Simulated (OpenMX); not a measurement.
# Au (Fm-3m) in OpenMX: equation of state

How stiff is Au in PBE, and what volume does it want? The cell is scaled to several volumes.

Everything below comes from runs of OpenMX 3.8.5. Logs are shortened: lines on timing, memory, paths and dates and some standing lists are left out, and cuts for length are marked.

### Step 1. The crystal as given

The structure is cubic, space group Fm-3m (No. 225). The conventional cell has a = 4.070 Å, b = 4.070 Å, c = 4.070 Å, α = 90.00°, β = 90.00°, γ = 90.00°. Au (site symmetry m-3m) is surrounded by 12 Au at 2.88 Å.

### Step 2. Single point, PBE, 16.85 Å³/atom

Au.dat reads:

```
System.CurrrentDirectory             ./
System.Name                          Au
DATA.PATH                            ./DFT_DATA13
level.of.stdout                      1
level.of.fileout                     0
Species.Number                       1
<Definition.of.Atomic.Species
  Au  Au7.0-s3p2d2f1         Au_PBE13
Definition.of.Atomic.Species>

Atoms.Number                         1
Atoms.SpeciesAndCoordinates.Unit     FRAC
<Atoms.SpeciesAndCoordinates
    1  Au    0.0000000000    0.0000000000    0.0000000000   8.500  8.500
Atoms.SpeciesAndCoordinates>

Atoms.UnitVectors.Unit               Ang
<Atoms.UnitVectors
     0.0000000000    2.0350000000    2.0350000000
     2.0350000000    0.0000000000    2.0350000000
     2.0350000000    2.0350000000    0.0000000000
Atoms.UnitVectors>

scf.XcType                           GGA-PBE
scf.SpinPolarization                 off
scf.ElectronicTemperature            580.226
scf.energycutoff                     400.0
scf.maxIter                          100
scf.EigenvalueSolver                 band
scf.Kgrid                            11 11 11
scf.Mixing.Type                      rmm-diisk
scf.Init.Mixing.Weight               0.05
scf.Min.Mixing.Weight                0.001
scf.Max.Mixing.Weight                0.3
scf.Mixing.History                   25
scf.Mixing.StartPulay                8
scf.criterion                        1.0e-8
MD.Type                              nomd
```

Potentials or basis: OpenMX 2013 PBE set, Au7.0-s3p2d2f1, fixed grid of 28 × 28 × 28 points.

On the command line:

```
$ openmx Au.dat -nt 1 > Au.std
```

Au.out:

```text
Required cutoff energy (Ryd) for 3D-grids = 400.0000
      Used cutoff energy (Ryd) for 3D-grids = 392.4195, 392.4195, 392.4195
  Num. of grids of a-, b-, and c-axes = 28, 28, 28

  Num.Grid1.    28
  Num.Grid2.    28
  Num.Grid3.    28

  Cell_Volume =    113.741707510037 (Bohr^3)
  GridVol     =      0.005181382449 (Bohr^3)
  Cell vectors (bohr) of the grid cell (gtv)
    gtv_a =  0.000000000000,  0.137342585241,  0.137342585241
    gtv_b =  0.137342585241,  0.000000000000,  0.137342585241
    gtv_c =  0.137342585241,  0.137342585241,  0.000000000000
    |gtv_a| =  0.194231746740
    |gtv_b| =  0.194231746740
    |gtv_c| =  0.194231746740

***********************************************************

***********************************************************
                  SCF history at MD= 1
***********************************************************

   SCF=   1  NormRD=  1.000000000000  Uele= -16.181761311703
   SCF=   2  NormRD=  0.623750930370  Uele= -16.233620521529
   SCF=   3  NormRD=  0.546145010599  Uele= -16.305956882832
   SCF=   4  NormRD=  0.318368280988  Uele= -16.531009641183
   SCF=   5  NormRD=  0.208574238238  Uele= -16.631625457829
   SCF=   6  NormRD=  0.143923833301  Uele= -16.678152593413
   SCF=   7  NormRD=  0.100943326292  Uele= -16.700577162459
   SCF=   8  NormRD=  0.071019763152  Uele= -16.711959199681
   SCF=   9  NormRD=  0.002495719718  Uele= -16.725610369739
   SCF=  10  NormRD=  0.000232329362  Uele= -16.727902346906
   SCF=  11  NormRD=  0.000007332433  Uele= -16.727831331077
   SCF=  12  NormRD=  0.000001583425  Uele= -16.727838946020
   SCF=  13  NormRD=  0.000000470647  Uele= -16.727838040197
   SCF=  14  NormRD=  0.000000121086  Uele= -16.727837731321
   SCF=  15  NormRD=  0.000000007431  Uele= -16.727837617720
   SCF=  16  NormRD=  0.000000000065  Uele= -16.727837624346

***********************************************************
        Total energy (Hartree) at MD = 1
***********************************************************

  Uele.        -16.727837624346

  Ukin.         39.495761977296
  UH0.       -1419.935178634609
  UH1.           0.007860498757
  Una.         -29.265863095782
  Unl.         -11.328781551075
  Uxc0.         -7.823022660423
  Uxc1.         -7.823022660423
  Ucore.      1331.102114451649
  Uhub.          0.000000000000
  Ucs.           0.000000000000
  Uzs.           0.000000000000
  Uzo.           0.000000000000
  Uef.           0.000000000000
  UvdW           0.000000000000
  Utot.       -105.570131674609

  Note:
[... 19 lines left out ...]
  (see also PRB 72, 045121(2005) for the energy contributions)

  Chemical potential (Hartree)      -0.142314719427

***********************************************************
           Eigenvalues (Hartree) of SCF KS-eq.
***********************************************************

   Chemical Potential (Hatree) =  -0.14231471942743
   Number of States            =  17.00000000000001
   Eigenvalues
              Up-spin           Down-spin

   kloop=0
   k1=  -0.45454 k2=  -0.45455 k3=  -0.45454

    1   -2.24149076634269  -2.24149076634269
    2   -2.23428505647558  -2.23428505647558
    3   -2.23428497826894  -2.23428497826894
    4   -0.41665911041355  -0.41665911041355
    5   -0.31805129955152  -0.31805129955152
    6   -0.31805125464970  -0.31805125464970
    7   -0.21650508897658  -0.21650508897658
    8   -0.21650489099587  -0.21650489099587
    9   -0.19956199636385  -0.19956199636385
   10   -0.00245276516626  -0.00245276516626
   11    0.39153288320027   0.39153288320027
   12    0.54957381316213   0.54957381316213
   13    0.54957468971526   0.54957468971526
   14    0.91246474645466   0.91246474645466
   15    1.16325425331591   1.16325425331591
   16    1.33523120454903   1.33523120454903
   [... 10 higher levels ...]

   kloop=1
   k1=  -0.45454 k2=  -0.45455 k3=  -0.36363

    1   -2.24094396981213  -2.24094396981213
    2   -2.23452554913364  -2.23452554913364
    3   -2.23437496068128  -2.23437496068128
    4   -0.40894890823418  -0.40894890823418
    5   -0.32255554336318  -0.32255554336318
    6   -0.31039612628695  -0.31039612628695
    7   -0.26846856882711  -0.26846856882711
    8   -0.21491266795044  -0.21491266795044
    9   -0.17512795740734  -0.17512795740734
   10    0.03161627082277   0.03161627082277
   11    0.41131503550340   0.41131503550340
   12    0.51201122311252   0.51201122311252
   13    0.52204094855315   0.52204094855315
   14    0.95100681167831   0.95100681167831
   15    1.07044897809405   1.07044897809405
   16    1.23264443806044   1.23264443806044
   [... 10 higher levels ...]

   [... 663 further k-points ...]

   kloop=665
   k1=   0.00000 k2=  -0.00000 k3=   0.00000

    1   -2.23277964472089  -2.23277964472089
    2   -2.23273979019676  -2.23273979019676
    3   -2.23273971527569  -2.23273971527569
    4   -0.50987755569045  -0.50987755569045
    5   -0.31703510510213  -0.31703510510213
    6   -0.31653304112099  -0.31653304112099
    7   -0.31653297037446  -0.31653297037446
    8   -0.25923381887781  -0.25923381887781
    9   -0.25923374345204  -0.25923374345204
   10    0.41002311985848   0.41002311985848
   11    0.66005868893522   0.66005868893522
   12    0.66032027212327   0.66032027212327
   13    0.66032034925121   0.66032034925121
   14    1.10106128926164   1.10106128926164
   15    1.12600375723592   1.12600375723592
   16    1.12641964485249   1.12641964485249
   [... 10 higher levels ...]

***********************************************************
                   Mulliken populations
***********************************************************

  Total spin moment (muB)   0.000000000

                    Up spin      Down spin     Sum           Diff
      1   Au      8.500000000  8.500000000  17.000000000   0.000000000

 Sum of MulP: up   =     8.50000 down          =     8.50000
              total=    17.00000 ideal(neutral)=    17.00000

  Decomposed Mulliken populations

    1   Au          Up spin      Down spin     Sum           Diff
            multiple
  s           0    0.369605900  0.369605900   0.739211801   0.000000000
   sum over m      0.369605900  0.369605900   0.739211801   0.000000000
  s           1   -0.002368643 -0.002368643  -0.004737285   0.000000000
   sum over m     -0.002368643 -0.002368643  -0.004737285   0.000000000
  s           2    0.003339845  0.003339845   0.006679690   0.000000000
   sum over m      0.003339845  0.003339845   0.006679690   0.000000000
   sum over m+mul  0.370577103  0.370577103   0.741154205   0.000000000
  px          0    0.989145239  0.989145239   1.978290478   0.000000000
  py          0    0.989145233  0.989145233   1.978290466   0.000000000
  pz          0    0.989145237  0.989145237   1.978290473   0.000000000
   sum over m      2.967435709  2.967435709   5.934871418   0.000000000
  px          1    0.119228270  0.119228270   0.238456539   0.000000000
  py          1    0.119227887  0.119227887   0.238455774   0.000000000
  pz          1    0.119228013  0.119228013   0.238456026   0.000000000
   sum over m      0.357684170  0.357684170   0.715368339   0.000000000
   sum over m+mul  3.325119878  3.325119878   6.650239757   0.000000000
  d3z^2-r^2   0    0.958631270  0.958631270   1.917262539   0.000000000
  dx^2-y^2    0    0.958631307  0.958631307   1.917262614   0.000000000
  dxy         0    0.938014144  0.938014144   1.876028288   0.000000000
  dxz         0    0.938014533  0.938014533   1.876029065   0.000000000
  dyz         0    0.938014485  0.938014485   1.876028969   0.000000000
   sum over m      4.731305738  4.731305738   9.462611476   0.000000000
  d3z^2-r^2   1    0.004296728  0.004296728   0.008593456   0.000000000
  dx^2-y^2    1    0.004296728  0.004296728   0.008593456   0.000000000
  dxy         1    0.001303902  0.001303902   0.002607804   0.000000000
  dxz         1    0.001303917  0.001303917   0.002607833   0.000000000
  dyz         1    0.001303913  0.001303913   0.002607826   0.000000000
   sum over m      0.012505187  0.012505187   0.025010375   0.000000000
   sum over m+mul  4.743810925  4.743810925   9.487621850   0.000000000
  f5z^2-3r^2  0    0.009762183  0.009762183   0.019524365   0.000000000
  f5xz^2-xr^2 0    0.007401775  0.007401775   0.014803550   0.000000000
  f5yz^2-yr^2 0    0.007401780  0.007401780   0.014803560   0.000000000
  fzx^2-zy^2  0    0.005985551  0.005985551   0.011971102   0.000000000
  fxyz        0    0.013248912  0.013248912   0.026497824   0.000000000
  fx^3-3*xy^2 0    0.008345954  0.008345954   0.016691908   0.000000000
  f3yx^2-y^3  0    0.008345939  0.008345939   0.016691878   0.000000000
   sum over m      0.060492094  0.060492094   0.120984187   0.000000000
   sum over m+mul  0.060492094  0.060492094   0.120984187   0.000000000

***********************************************************
       xyz-coordinates (Ang) and forces (Hartree/Bohr)
***********************************************************

<coordinates.forces
  1
    1    Au     0.00000   0.00000   0.00000  -0.000000000001  0.000000000000  0.000000000000
coordinates.forces>

***********************************************************
       Fractional coordinates of the final structure
***********************************************************

     1     Au     0.00000000000000   0.00000000000000   0.00000000000000
```

It took 2.4 min on 1 thread of Intel Xeon Platinum 8488C (Sapphire Rapids), shared host; peak memory 0.58 GiB.

What came out:

```
Free energy            : -2872.7114 eV
Band gap on the k mesh : none (metal or under the smearing width)
```

Caveat: the basis of atomic orbitals isn't converged, which shifts pressures, moduli and gaps.

### Step 3. Single point, PBE, 16.52 Å³/atom (volume scaled by 0.98)

Au.dat, as its differences from that of step 2:

```diff
@@ -18,5 +18,5 @@
 <Atoms.UnitVectors
-     0.0000000000    2.0350000000    2.0350000000
-     2.0350000000    0.0000000000    2.0350000000
-     2.0350000000    2.0350000000    0.0000000000
+     0.0000000000    2.0213418704    2.0213418704
+     2.0213418704    0.0000000000    2.0213418704
+     2.0213418704    2.0213418704    0.0000000000
 Atoms.UnitVectors>
@@ -26,3 +26,2 @@
 scf.ElectronicTemperature            580.226
-scf.energycutoff                     400.0
 scf.maxIter                          100
@@ -38 +37,3 @@
 MD.Type                              nomd
+scf.Ngrid                            28 28 28
+scf.energycutoff                     400.0
```

Potentials or basis: OpenMX 2013 PBE set, Au7.0-s3p2d2f1, fixed grid of 28 × 28 × 28 points.

On the command line:

```
$ openmx Au.dat -nt 1 > Au.std
```

Run time: 2.4 min. Hardware: 1 thread of Intel Xeon Platinum 8488C (Sapphire Rapids), shared host; peak memory 0.59 GiB.

It converged, with:

```
Free energy            : -2872.6791 eV
Band gap on the k mesh : none (metal or under the smearing width)
```

Caveat: the basis of atomic orbitals isn't converged, which shifts pressures, moduli and gaps.

### Step 4. Single point, PBE, 17.19 Å³/atom (volume scaled by 1.02)

Au.dat, as its differences from that of step 3:

```diff
@@ -18,5 +18,5 @@
 <Atoms.UnitVectors
-     0.0000000000    2.0213418704    2.0213418704
-     2.0213418704    0.0000000000    2.0213418704
-     2.0213418704    2.0213418704    0.0000000000
+     0.0000000000    2.0484772140    2.0484772140
+     2.0484772140    0.0000000000    2.0484772140
+     2.0484772140    2.0484772140    0.0000000000
 Atoms.UnitVectors>
```

On the command line:

```
$ openmx Au.dat -nt 1 > Au.std
```

It took 2.3 min on 1 thread of Intel Xeon Platinum 8488C (Sapphire Rapids), shared host; peak memory 0.58 GiB.

It converged, with:

```yaml
Free_energy: -2872.7344 eV
Band_gap_on_the_k_mesh: none (metal or under the smearing width)
```

Caveat: the basis of atomic orbitals isn't converged, which shifts pressures, moduli and gaps.

### Step 5. Single point, PBE, 16.18 Å³/atom (volume scaled by 0.96)

Au.dat, as its differences from that of step 4:

```diff
@@ -18,5 +18,5 @@
 <Atoms.UnitVectors
-     0.0000000000    2.0484772140    2.0484772140
-     2.0484772140    0.0000000000    2.0484772140
-     2.0484772140    2.0484772140    0.0000000000
+     0.0000000000    2.0074966285    2.0074966285
+     2.0074966285    0.0000000000    2.0074966285
+     2.0074966285    2.0074966285    0.0000000000
 Atoms.UnitVectors>
```

On the command line:

```
$ openmx Au.dat -nt 1 > Au.std
```

It took 2.4 min on 1 thread of Intel Xeon Platinum 8488C (Sapphire Rapids), shared host; peak memory 0.59 GiB.

The run converged. Its results:

```yaml
Free_energy: -2872.6365 eV
Band_gap_on_the_k_mesh: none (metal or under the smearing width)
```

Caveat: the basis of atomic orbitals isn't converged, which shifts pressures, moduli and gaps.

### Step 6. Single point, PBE, 17.53 Å³/atom (volume scaled by 1.04)

Au.dat, as its differences from that of step 5:

```diff
@@ -18,5 +18,5 @@
 <Atoms.UnitVectors
-     0.0000000000    2.0074966285    2.0074966285
-     2.0074966285    0.0000000000    2.0074966285
-     2.0074966285    2.0074966285    0.0000000000
+     0.0000000000    2.0617793868    2.0617793868
+     2.0617793868    0.0000000000    2.0617793868
+     2.0617793868    2.0617793868    0.0000000000
 Atoms.UnitVectors>
```

Potentials or basis: OpenMX 2013 PBE set, Au7.0-s3p2d2f1, fixed grid of 28 × 28 × 28 points.

On the command line:

```
$ openmx Au.dat -nt 1 > Au.std
```

Run time: 2.3 min. Hardware: 1 thread of Intel Xeon Platinum 8488C (Sapphire Rapids), shared host; peak memory 0.57 GiB.

It converged, with:

```
Free energy            : -2872.7494 eV
Band gap on the k mesh : none (metal or under the smearing width)
```

Caveat: the basis of atomic orbitals isn't converged, which shifts pressures, moduli and gaps.

### Step 7. Single point, PBE, 15.84 Å³/atom (volume scaled by 0.94)

Au.dat, as its differences from that of step 6:

```diff
@@ -18,5 +18,5 @@
 <Atoms.UnitVectors
-     0.0000000000    2.0617793868    2.0617793868
-     2.0617793868    0.0000000000    2.0617793868
-     2.0617793868    2.0617793868    0.0000000000
+     0.0000000000    1.9934577312    1.9934577312
+     1.9934577312    0.0000000000    1.9934577312
+     1.9934577312    1.9934577312    0.0000000000
 Atoms.UnitVectors>
```

On the command line:

```
$ openmx Au.dat -nt 1 > Au.std
```

It took 2.4 min on 1 thread of Intel Xeon Platinum 8488C (Sapphire Rapids), shared host; peak memory 0.6 GiB.

Results (log left out):

| Property | Result |
| --- | --- |
| Free energy | -2872.5824 eV |
| Band gap on the k mesh | none (metal or under the smearing width) |

Caveat: the basis of atomic orbitals isn't converged, which shifts pressures, moduli and gaps.

### Step 8. Single point, PBE, 17.87 Å³/atom (volume scaled by 1.06)

Au.dat, as its differences from that of step 7:

```diff
@@ -18,5 +18,5 @@
 <Atoms.UnitVectors
-     0.0000000000    1.9934577312    1.9934577312
-     1.9934577312    0.0000000000    1.9934577312
-     1.9934577312    1.9934577312    0.0000000000
+     0.0000000000    2.0749120936    2.0749120936
+     2.0749120936    0.0000000000    2.0749120936
+     2.0749120936    2.0749120936    0.0000000000
 Atoms.UnitVectors>
```

Potentials or basis: OpenMX 2013 PBE set, Au7.0-s3p2d2f1, fixed grid of 28 × 28 × 28 points.

On the command line:

```
$ openmx Au.dat -nt 1 > Au.std
```

Au.out:

```text
Required cutoff energy (Ryd) for 3D-grids = 377.4679
      Used cutoff energy (Ryd) for 3D-grids = 377.4679, 377.4679, 377.4679
  Num. of grids of a-, b-, and c-axes = 28, 28, 28

  Num.Grid1.    28
  Num.Grid2.    28
  Num.Grid3.    28

  Cell_Volume =    120.566209955548 (Bohr^3)
  GridVol     =      0.005492265395 (Bohr^3)
  Cell vectors (bohr) of the grid cell (gtv)
    gtv_a =  0.000000000000,  0.140036260975,  0.140036260975
    gtv_b =  0.140036260975,  0.000000000000,  0.140036260975
    gtv_c =  0.140036260975,  0.140036260975,  0.000000000000
    |gtv_a| =  0.198041179494
    |gtv_b| =  0.198041179494
    |gtv_c| =  0.198041179494

***********************************************************

[... 178 lines left out ...]
   sum over m      4.744920085  4.744920085   9.489840170   0.000000000
  d3z^2-r^2   1    0.004891688  0.004891688   0.009783376   0.000000000
  dx^2-y^2    1    0.004891660  0.004891660   0.009783319   0.000000000
  dxy         1    0.002874647  0.002874647   0.005749295   0.000000000
  dxz         1    0.002874674  0.002874674   0.005749349   0.000000000
  dyz         1    0.002874665  0.002874665   0.005749330   0.000000000
   sum over m      0.018407335  0.018407335   0.036814669   0.000000000
   sum over m+mul  4.763327420  4.763327420   9.526654839   0.000000000
  f5z^2-3r^2  0    0.008364994  0.008364994   0.016729988   0.000000000
  f5xz^2-xr^2 0    0.006927778  0.006927778   0.013855556   0.000000000
  f5yz^2-yr^2 0    0.006927781  0.006927781   0.013855563   0.000000000
  fzx^2-zy^2  0    0.006065440  0.006065440   0.012130880   0.000000000
  fxyz        0    0.011365482  0.011365482   0.022730965   0.000000000
  fx^3-3*xy^2 0    0.007502671  0.007502671   0.015005342   0.000000000
  f3yx^2-y^3  0    0.007502654  0.007502654   0.015005308   0.000000000
   sum over m      0.054656800  0.054656800   0.109313600   0.000000000
   sum over m+mul  0.054656800  0.054656800   0.109313600   0.000000000

***********************************************************
       xyz-coordinates (Ang) and forces (Hartree/Bohr)
***********************************************************

<coordinates.forces
  1
    1    Au     0.00000   0.00000   0.00000  -0.000000000001 -0.000000000000 -0.000000000000
coordinates.forces>

***********************************************************
       Fractional coordinates of the final structure
***********************************************************

     1     Au     0.00000000000000   0.00000000000000   0.00000000000000
```

Au.std:

```text
*******************************************************
 Welcome to OpenMX   Ver. 3.8.5
 Copyright (C), 2002-2014, T. Ozaki
 OpenMX comes with ABSOLUTELY NO WARRANTY.
 This is free software, and you are welcome to
 redistribute it under the constitution of the GNU-GPL.
*******************************************************
[... 190 lines left out ...]
  Uzs   =       0.000000000000
  Uzo   =       0.000000000000
  Uef   =       0.000000000000
  UvdW  =       0.000000000000
  Utot  =    -105.571836455850

*******************************************************
             MD or geometry opt. at MD = 1
*******************************************************

outputting data on grids to files...

The calculation was normally finished.
```

Wall time 2.3 min (1 thread of Intel Xeon Platinum 8488C (Sapphire Rapids), shared host); peak memory 0.56 GiB.

What came out:

- Free energy: -2872.7571 eV
- Band gap on the k mesh: none (metal or under the smearing width)

Caveat: the basis of atomic orbitals isn't converged, which shifts pressures, moduli and gaps.

### Step 9. Equation of state, PBE

Potentials or basis: OpenMX 2013 PBE set, Au7.0-s3p2d2f1, fixed grid of 28 × 28 × 28 points.

This step only gathers the single runs of the series.

Results:

* Equilibrium volume: 18.11 Å³/atom (rough: see the caveat)
* Bulk modulus: 150 GPa (rough)

Energy against volume, from the lowest point:
```
volume (Å³/atom)  energy (meV/atom)
          15.843             174.67
          16.181             120.53
          16.518              78.01
          16.855              45.70
          17.192              22.72
          17.529               7.72
          17.866               0.00
```

Caveat: the minimum lies near or beyond the end of the volumes run; volumes in these bases differ from converged ones by about 1 %, for some elements by several; the basis of atomic orbitals isn't converged, which shifts pressures, moduli and gaps. The run has no spin-orbit coupling, so splittings on Au are missing.
